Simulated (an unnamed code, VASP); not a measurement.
## Two plane-wave programs on GaBi

```
CELL_PARAMETERS angstrom
0.00000 3.18266 3.18266
3.18266 0.00000 3.18266
3.18266 3.18266 0.00000
ATOMIC_POSITIONS crystal
Ga 0.25000 0.25000 0.25000
Bi 0.00000 0.00000 0.00000
```

Alike in both runs: task single point; functional PBE; k mesh 4 × 4 × 4; occupations gaussian, width 0.1 eV; no spin polarisation.

|  | VASP | unnamed code |
| --- | --- | --- |
| version | VASP 6.6.1 | unnamed code |
| potentials or method | VASP PAW PBE potentials, release 64 (Ga_d, Bi_d) | scalar-relativistic, plane waves, norm-conserving potentials |
| plane-wave cutoff (eV) | 520 | 1088 |
| valence electrons in the cell | 28 | 28 |

The unnamed code gave:

```
gap on the k mesh at the Fermi level (eV) : none
pressure (GPa)                            : 2.3
```

Task: Which values does VASP return?

Result: gap on the k mesh at the Fermi level (eV): none; pressure (GPa): 2.2.

A gap of «none» marks a metal or a gap that the smearing closes. With one functional, cell and mesh, what is left measures potentials, basis and numerics.

Caveats: the k mesh is coarse (spacing up to 0.43 Å⁻¹), so the values aren't converged; spin-orbit coupling is left out, which moves the levels of the heavy elements.

Run times:

|  | VASP | unnamed code |
| --- | --- | --- |
| wall time | not given | 8.7 s |
| run on | 1 core | 1 thread |
| processor | Intel Xeon 6975P-C (Granite Rapids) | not recorded |
| launch command | `mpirun -np 1 vasp_std > vasp.out` | `dft run input.yaml --threads 1 --pin off --max-ram 1331MiB --backend cpu --events-out ev --progress --plain --runs-dir out` |

Each time is that of a single run on a host shared with other jobs, which can slow it. A time includes anything else that the run computed. The unnamed code was a development build.
